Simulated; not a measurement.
Compressing AgAu

The calculation used DFT PBEsol, scalar-relativistic, plane waves, PAW. Run with 420 eV cutoff, 18×18×18 k-mesh, Gaussian smearing of 0.10 eV, no spin polarisation.

The relaxed crystal:

```
CELL_PARAMETERS angstrom
1.44020 0.83150 4.67807
-1.44020 0.83150 4.67807
0.00000 -1.66300 4.67807
ATOMIC_POSITIONS crystal
Ag 0.00000 0.00000 0.00000
Au 0.50000 0.50000 0.50000
```

Cell and atoms are relaxed at each pressure within the symmetry of the start, at zero temperature, so transitions that lower the symmetry aren't seen. The k-mesh given is that at zero pressure and may differ at others. a, b and c are the lengths of the cell vectors above.

Spin–orbit coupling is left out, which can shift energies with elements as heavy as these.

```
P (GPa) V (Å³/atom) V/V0  a (Å) b (Å) c (Å)
     -3        17.18  1.022  5.000  5.000  5.000
      0        16.81  1.000  4.965  4.965  4.965
      3        16.49  0.981  4.934  4.934  4.934
      8        16.03  0.954  4.889  4.889  4.889
     15        15.50  0.922  4.837  4.837  4.837
     30        14.64  0.871  4.748  4.748  4.748
     60        13.49  0.802  4.622  4.622  4.622
```

Task: What bulk modulus and pressure derivative fit these points?

Result: A third-order Birch–Murnaghan fit gives B0 = 147 GPa and B0' = 5.6.

Time and hardware: 7 of the runs behind this (inputs of 2 atoms) needed 67 to 98 s of wall time each (median 73 s), on one thread (processor not recorded). Of these: PBEsol cell relaxation, 98 s. The program was a development build.
